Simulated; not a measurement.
## SnCl2, one structure, two calculations

Cell: a computed structure from the Materials Project (it need not be an observed phase), taken as it stands.

```cif
data_SnCl2
_symmetry_space_group_name_H-M 'Pnma'
_symmetry_Int_Tables_number 62
_cell_length_a 8.0636
_cell_length_b 4.2895
_cell_length_c 9.6226
_cell_angle_alpha 90.000
_cell_angle_beta 90.000
_cell_angle_gamma 90.000
loop_
_atom_site_label
_atom_site_type_symbol
_atom_site_symmetry_multiplicity
_atom_site_Wyckoff_symbol
_atom_site_fract_x
_atom_site_fract_y
_atom_site_fract_z
Sn Sn 4 c 0.7734 0.7500 0.5626
Cl5 Cl 4 c 0.5220 0.2500 0.8527
Cl6 Cl 4 c 0.1444 0.2500 0.0785
```

One atom of each set is listed.

First run. Computed with an electronic-structure code: DFT, PBE, plane waves and PAW, scalar-relativistic, 420 eV cutoff, Γ-centred 4×7×3 k-points, Fermi–Dirac smearing 0.02 eV.

| site | V_zz (10²¹ V/m²) | η |
| --- | --- | --- |
| Sn | -8.86 | 0.67 |
| Cl5 | 7.35 | 0.09 |
| Cl6 | -8.24 | 0.54 |

Second run. The same atoms and settings, except that the functional is r2SCAN and the cutoff is 500 eV.

Q: What does the second run give?

A: 

```json
{"site": "Sn", "V_zz": "-9.88", "η": "0.58", "change of V_zz": "-1.02"}
{"site": "Cl5", "V_zz": "7.38", "η": "0.09", "change of V_zz": "+0.03"}
{"site": "Cl6", "V_zz": "-8.27", "η": "0.57", "change of V_zz": "-0.03"}
```

The largest change of V_zz is on Sn, from -8.86 to -9.88. In per cent, |V_zz| changes by +12 on Sn, 0 on Cl (all sites that start above 0.5). Isomer shifts (Sn against SnO₂, from the density at the nucleus and a line fitted to measured compounds for each functional; the lines scatter by about 0.1 mm/s, so smaller changes between functionals mean little): Sn 4.05 → 4.07 mm/s.

Without spin–orbit coupling (the program notes it for Sn) the gradients can shift by some per cent, and by up to a factor of two, as the program warns.
For the second run: With these PAW files V_zz is typically within 2 to 3 % of all-electron values, but misses above 10 % occur on Sn.

Cost: of two timed runs behind this (inputs of 12 atoms), the shorter took 43 s of wall time and the longer 77 s, on one thread of Arm Neoverse V2. Launch command: `dft run input.yaml --threads 1 --pin off --max-ram 2560MiB --backend cpu --events-out ev --progress --plain --runs-dir out`. The hosts were shared, and the program was a development build.
